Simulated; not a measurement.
**Relaxing ThB6 (CaB6-type structure)**

**What was measured.** A cell as deposited of cubic ThB6 (space group Pm-3m), temperature not stated, from the Crystallography Open Database (1996, doi:10.1016/0925-8388(95)01993-6), has a = 4.093 Å and 9.80 Å³/atom.

Level of theory: DFT, r²SCAN, scalar-relativistic, no spin polarisation; plane waves to 500 eV with PAW datasets, 8×8×8 k-mesh, Gaussian smearing of 0.05 eV; PAW files: the program's generated set soft_2.

The start was a prototype's sites filled with these elements; the Crystallography Open Database holds the compound in this structure.

The start, 8 % over the database's volume:

```cif
data_structure
_symmetry_space_group_name_H-M 'P 1'
_symmetry_Int_Tables_number 1
_cell_length_a 4.1995
_cell_length_b 4.1995
_cell_length_c 4.1995
_cell_angle_alpha 90.000
_cell_angle_beta 90.000
_cell_angle_gamma 90.000
_cell_volume 74.06
loop_
_atom_site_label
_atom_site_type_symbol
_atom_site_fract_x
_atom_site_fract_y
_atom_site_fract_z
_atom_site_occupancy
Th1 Th 0.00000 0.00000 0.00000 1
B1 B 0.21170 0.50000 0.50000 1
B2 B 0.78830 0.50000 0.50000 1
B3 B 0.50000 0.50000 0.21170 1
B4 B 0.50000 0.50000 0.78830 1
B5 B 0.50000 0.21170 0.50000 1
B6 B 0.50000 0.78830 0.50000 1
```

The first steps of the search for zero pressure:

| run | level | k-mesh | kind | V (Å³/atom) | P (GPa) | gap on the mesh (eV) |
| --- | --- | --- | --- | --- | --- | --- |
| 1 | PBE, 420 eV | 6×6×6 | fixed cell | 10.58 | -6.6 | metal |

Q: At which volume does r²SCAN reach zero pressure?

A: About 9.9 Å³/atom, about 6 % under the start.

The steps that followed:

| run | level | k-mesh | kind | V (Å³/atom) | P (GPa) | E − E(final) (meV/atom) | gap on the mesh (eV) |
| --- | --- | --- | --- | --- | --- | --- | --- |
| 2 | PBE, 420 eV | 6×6×6 | atoms relaxed | 10.58 | -11.4 | – | metal |
| 3 | PBE, 420 eV | 6×6×6 | atoms relaxed | 10.05 | -2.7 | – | metal |
| 4 | PBE, 420 eV | 6×6×6 | atoms relaxed | 9.91 | -0.1 | – | metal |
| 5 | r²SCAN | 8×8×8 | atoms relaxed | 9.91 | -0.2 | 0.0 | metal |
| 6 | r²SCAN | 8×8×8 | atoms relaxed | 9.90 | 0.1 | 0.0 | metal |

The final structure (symmetry read at 0.01 Å). It takes space group Pm-3m (No. 221, cubic). The conventional cell has a = 4.108 Å, b = 4.108 Å, c = 4.108 Å, α = 90.00°, β = 90.00°, γ = 90.00°. Th (site symmetry m-3m) is surrounded by 24 B at 3.02 Å. B (site symmetry 4mm) has 5 B at 1.62 to 1.76 Å as nearest neighbours. (Neighbours are counted to 15 % beyond the shortest distance.)

- At the final geometry the gap, band path included, is zero (metallic).
- The equation of state gives B0 = 203 GPa and B0′ = 3.7.
- Against the elements' standard states, run alike and uncorrected, the formation energy is -0.53 eV/atom.
- The runs in the table took roughly 2.4 core-minutes.

**Comparison.** The computed cell (4.108 Å, 9.90 Å³/atom) differs from the database's by +1.1 % in volume, about +0.4 % in length. The static lattice lacks zero-point motion and thermal expansion, roughly 0.6 to 1.5 % in volume at 300 K (room temperature assumed) by Grüneisen's rule, γ·3k_BT/(B0·V0) with γ of 1 to 2.5, so this level's own overestimate is larger than the figure, nearer 1.7 to 2.6 %.

No spin–orbit coupling, a notable omission for heavy elements.
